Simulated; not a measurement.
Theory: DFT PBE, scalar-relativistic, plane waves, PAW.

Plane waves to 420 eV, a k mesh through Γ of 9×9×4 on the computed 3-atom cell and Gaussian smearing (0.02 eV); no spin polarisation.

Structure with the computed forces (eV/Å) in the last three columns:

```xyz
3
Lattice="3.8905 0.0000 0.0000 -1.9452 3.3692 0.0000 0.0000 0.0000 6.5845" Properties=species:S:1:pos:R:3:forces:R:3 pbc="T T T" pressure_GPa=-3.68
Sn    0.0000    2.2462    0.0503    0.0000    0.0000   -0.0480
Se    0.0000    0.0000    4.9891    0.0000    0.0000    0.5870
S     1.9452    1.1231    1.5450    0.0000    0.0000   -0.5390
```

Stress tensor (GPa, compression positive):

```
-3.94  0.00  0.00
 0.00 -3.94  0.00
 0.00  0.00 -3.15
```

 The cell holds layers, and where no dispersion correction was added their binding is poorly described.

Time and hardware: the PBE single point behind this (3 atoms in its input) needed 20 s (wall time) on one thread (processor not recorded). The program was a development build.
